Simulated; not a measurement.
Computed with an electronic-structure code, DFT PBE, scalar-relativistic, plane waves, PAW. All cells share a 420 eV cutoff and Γ-centred k meshes spaced at most about 0.3 Å⁻¹ (2π included). No spin polarisation.

All energies are static (0 K, no zero-point motion).

Question: Order these relaxed structures of Be3N2 by energy, lowest first, with the energy over the lowest of them.
A.

```
Be N
1.0
     2.82015    0.00000    0.00000
    -1.41008    2.44232    0.00000
     0.00000    0.00000    5.14697
Be N
3 2
Cartesian
  0.0000 0.0000 1.6681
  0.0000 0.0000 3.4789
  1.4101 0.8141 0.0000
  0.0000 0.0000 0.0000
  1.4101 0.8141 2.5735
```

B.

```
Be N
1.0
     2.88457    0.00000    0.00000
     0.00000    2.88457    0.00000
     0.00000    0.00000    4.16888
Be N
3 2
Direct
  0.00000 0.00000 0.00000
  0.50000 0.50000 0.50000
  0.00000 0.00000 0.50000
  0.50000 0.00000 0.72796
  0.00000 0.50000 0.27204
```

C.

```
Be N
1.0
     1.38934    0.80214    4.98357
    -1.38934    0.80214    4.98357
     0.00000   -1.60428    4.98357
Be N
3 2
Direct
  0.87484 0.87484 0.87484
  0.12516 0.12516 0.12516
  0.00000 0.00000 0.00000
  0.75259 0.75259 0.75259
  0.24741 0.24741 0.24741
```

D.

```
Be N
1.0
     1.49428    0.86272    5.16759
    -1.49428    0.86272    5.16759
     0.00000   -1.72545    5.16759
Be N
3 2
Direct
  0.28759 0.28759 0.28759
  0.71241 0.71241 0.71241
  0.50000 0.50000 0.50000
  0.40204 0.40204 0.40204
  0.59796 0.59796 0.59796
```

Answer: B (0 meV/atom), D (15 meV/atom), A (56 meV/atom), C (323 meV/atom). Forms: B P-4m2; D R-3m; A P-6m2; C R-3m. Counting N atoms around Be (those within 1.25 times the shortest such distance or 1.15 times the sum of covalent radii; a plus sign parts nearer from farther groups; the shortest distance is added where it is long for a bond; a slash parts the counts of unlike sites): B has Be 4; D has Be 2/4; A has Be 3/1+3; C has Be 4/6 from 2.1 Å. All come from invented guesses. The lowest form computed isn't among them: it has space group Ia-3 (No. 206), 6.8 Å³/atom, is reached from a Materials Project cell and lies 146 meV/atom below the best shown.

Cells relaxed within their symmetry can be saddle points. Some structure types and database cells were kept out of the candidates from the start, so a known form may be missing.
